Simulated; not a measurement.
## CrI2 under changes of volume

One of the cells (37.869 Å³/atom); the others are scaled copies at fixed shape and fractional positions:

```
I Cr
1.0
     3.93545   -1.97348    0.00000
     3.93545    1.97348    0.00000
    -3.47249    0.00000    7.31390
I Cr
2 1
Direct
  0.72364 0.72364 0.22326
  0.27636 0.27636 0.77674
  0.00000 0.00000 0.00000
```

The cell comes from a database or a generator and needn't be the stable form of this composition.

- Program: an electronic-structure code
- Functional: PBE
- Potentials or basis: built-in PAW
- Cutoff: 420 eV (not typed: the program's choice for these potentials)
- k mesh: 8 × 8 × 4
- Occupations: fermi-dirac, width 0.05 eV
- Spin: collinear spin, ferromagnetic start
- Starting moments: [0.0, 0.0, 3.0] μB

| volume (Å³/atom) | energy over the lowest point (meV/atom) | pressure (GPa) | gap on the mesh (eV) | largest force (eV/Å) |
| --- | --- | --- | --- | --- |
| 35.597 | 13.29 | 2.0 | 0.35 | 0.399 |
| 36.354 | 5.65 | 1.3 | 0.36 | 0.247 |
| 37.112 | 1.33 | 0.6 | 0.37 | 0.107 |
| 37.869 | 0.00 | 0.0 | 0.37 | 0.022 |
| 38.627 | ? | ? | ? | ? |
| 39.384 | 5.02 | -1.0 | 0.38 | 0.250 |
| 40.141 | 10.85 | -1.4 | 0.38 | 0.351 |

Task: What does the run at 38.627 Å³/atom give?

Result: Energy over the lowest point 1.33 meV/atom; pressure -0.5 GPa; gap on the mesh 0.38 eV; largest force 0.141 eV/Å.

Worked out: A Birch-Murnaghan fit of order 3 (a polynomial in V^(-2/3)) to the other rows has its minimum at 37.86 Å³/atom with B0 = V·E''(V) = 28 GPa and B' = 4.6 at fixed shape and positions, which overstates the stiffness. It gives 1.32 meV/atom at 38.627 Å³/atom, against the run's 1.33, and -dE/dV = -0.5 GPa, against -0.5. A straight line through the other rows of the gap, of slope 0.24 eV per unit of ln V, gives 0.37 eV, against the run's 0.38.

Energies are extrapolated to zero smearing.

Caveats: spin-orbit coupling is left out, which moves the levels of the heavy elements; this functional lacks dispersion, which binds the layers, so the pressure and a relaxed spacing across them are unreliable.

A mesh can miss the band edges.

Time and hardware: 7 timed runs behind this (PBE single point; inputs of 3 atoms) took 21 to 33 s of wall time each (median 25 s), on 2 threads of Intel Xeon at 2.7 GHz. Launch command: `dft run input.yaml --threads 2 --pin off --max-ram 5120MiB --backend cpu --events-out ev --progress --plain --runs-dir out`. The hosts were shared, and the program was a development build.
